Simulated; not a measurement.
# Time and memory for Zr7ScO16

```yaml
crystal:
  lattice:
    - [0.0, 5.0901454116, 5.0901454116]
    - [5.0901454116, 0.0, 5.0901454116]
    - [5.0901454116, 5.0901454116, 0.0]
  atoms:
    - { symbol: Sc, position: [0.0, 0.0, 0.0] }
    - { symbol: Zr, position: [0.0, 0.0, 0.5] }
    - { symbol: Zr, position: [0.0, 0.5, 0.0] }
    - { symbol: Zr, position: [0.0, 0.5, 0.5] }
    - { symbol: Zr, position: [0.5, 0.0, 0.0] }
    - { symbol: Zr, position: [0.5, 0.0, 0.5] }
    - { symbol: Zr, position: [0.5, 0.5, 0.0] }
    - { symbol: Zr, position: [0.5, 0.5, 0.5] }
    - { symbol: O, position: [0.125, 0.125, 0.125] }
    - { symbol: O, position: [0.125, 0.125, 0.625] }
    - { symbol: O, position: [0.125, 0.625, 0.125] }
    - { symbol: O, position: [0.125, 0.625, 0.625] }
    - { symbol: O, position: [0.625, 0.125, 0.125] }
    - { symbol: O, position: [0.625, 0.125, 0.625] }
    - { symbol: O, position: [0.625, 0.625, 0.125] }
    - { symbol: O, position: [0.625, 0.625, 0.625] }
    - { symbol: O, position: [0.375, 0.375, 0.375] }
    - { symbol: O, position: [0.375, 0.375, 0.875] }
    - { symbol: O, position: [0.375, 0.875, 0.375] }
    - { symbol: O, position: [0.375, 0.875, 0.875] }
    - { symbol: O, position: [0.875, 0.375, 0.375] }
    - { symbol: O, position: [0.875, 0.375, 0.875] }
    - { symbol: O, position: [0.875, 0.875, 0.375] }
    - { symbol: O, position: [0.875, 0.875, 0.875] }
total_charge: -1
kpoints:
  mp_grid: { grid: [3, 3, 3] }
scf:
  occupations: { method: fermi_dirac, width: 0.01 }
hamiltonian:
  xc: pbe
  pseudopotentials: { kind: paw }
output:
  forces: true
  stress: true
  populations: true
  efg:
    quadrupole_moments_barn: { Sc: -0.22, Zr: -0.176, O: -0.02558 }
    contact_densities: true
relax:
  f_tol: 0.03
  max_steps: 40
```

```sh
dft run input.yaml --threads 1 --pin off --max-ram 2560MiB --backend cpu --events-out ev --progress --plain --runs-dir out
```

It runs on 1 thread of Arm Neoverse V2 (aarch64; 8 cores open to the job, memory cap 2.5 GiB, no GPU), a shared host with a load of 0.5 a core.

Problem. Estimate the wall time and the peak memory.

Solution. About 26 s of wall time (26 s of CPU time) and 0.65 GiB. The run holds 192 valence electrons in 120 bands, about 5065 plane waves a k-point and 4 irreducible k-points, and took 16 SCF iterations, over 3 ionic steps. Times on a shared host vary by tens of per cent.
